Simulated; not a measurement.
The system is AgO.

```
CELL_PARAMETERS angstrom
5.85170 0.00000 0.00000
0.00000 3.46740 0.00000
-1.66388 0.00000 5.22528
ATOMIC_POSITIONS crystal
Ag 0.50000 0.50000 0.00000
Ag 0.50000 0.00000 0.50000
Ag 0.00000 0.50000 0.50000
Ag 0.00000 0.00000 0.00000
O 0.29490 0.15300 0.71870
O 0.70510 0.65300 0.78130
O 0.70510 0.84700 0.28130
O 0.29490 0.34700 0.21870
```

* Program: an electronic-structure code
* Task: relaxation of cell and atoms
* Functional: PBEsol
* Potentials or basis: built-in PAW
* Cutoff: 420 eV (not typed: the program's choice for these potentials)
* k mesh: 5 × 8 × 5
* Occupations: fermi-dirac, width 0.05 eV
* Spin: no spin polarisation
* Hubbard terms: Ag d U = 5 eV

At the start: volume 13.25 Å³/atom.

How do energy, volume and symmetry change on relaxing?

It ends after 10 steps and the volume is 13.42 Å³/atom (+1.3 %); space group P2_1/c (No. 14, to 0.05 Å).

Step by step:
```
step  energy change (eV)  largest force (eV/Å)  volume (Å³)
   1              0.0000                0.2973       106.02
   2             -0.0156                0.1626       107.77
   3             -0.0249                0.0538       107.68
   4             -0.0305                0.0180       107.20
   5             -0.0316                0.0154       107.14
   6             -0.0318                0.0019       107.18
   7             -0.0372                0.0019       107.18
   8             -0.0371                0.0042       107.32
   9             -0.0369                0.0017       107.40
  10             -0.0378                0.0018       107.40
```

Final structure:
```yaml
crystal:
  lattice:
    - [5.76748, 0.00000, 0.04872]
    - [0.00000, 3.54763, 0.00000]
    - [-1.59643, 0.00000, 5.23537]
  atoms:
    - { symbol: Ag, position: [0.50000, 0.50000, 0.00000] }
    - { symbol: Ag, position: [0.50000, 0.00000, 0.50000] }
    - { symbol: Ag, position: [0.00000, 0.50000, 0.50000] }
    - { symbol: Ag, position: [0.00000, 0.00000, 0.00000] }
    - { symbol: O, position: [0.29290, 0.14862, 0.73109] }
    - { symbol: O, position: [0.70710, 0.64862, 0.76891] }
    - { symbol: O, position: [0.70710, 0.85138, 0.26891] }
    - { symbol: O, position: [0.29290, 0.35138, 0.23109] }
```

Caveat: the plane-wave basis is chosen anew once the cell has moved, so the energies of steps on either side of that aren't comparable; the pressure holds a Pulay correction of +0.5 GPa for the finite cutoff; the PAW data sets come from PBE, with cores solved anew for the run's functional, which leaves a small shift of forces and pressure.

The PBEsol+U cell relaxation behind this (8 atoms in its input) took 74 s (wall time) on 4 threads of Arm Neoverse V1, with a peak memory of 0.84 GiB. Launch command: `dft run input.yaml --threads 4 --pin off --max-ram 11264MiB --backend cpu --events-out ev --progress --plain --runs-dir out`. The host was shared with other jobs. The program was a development build.
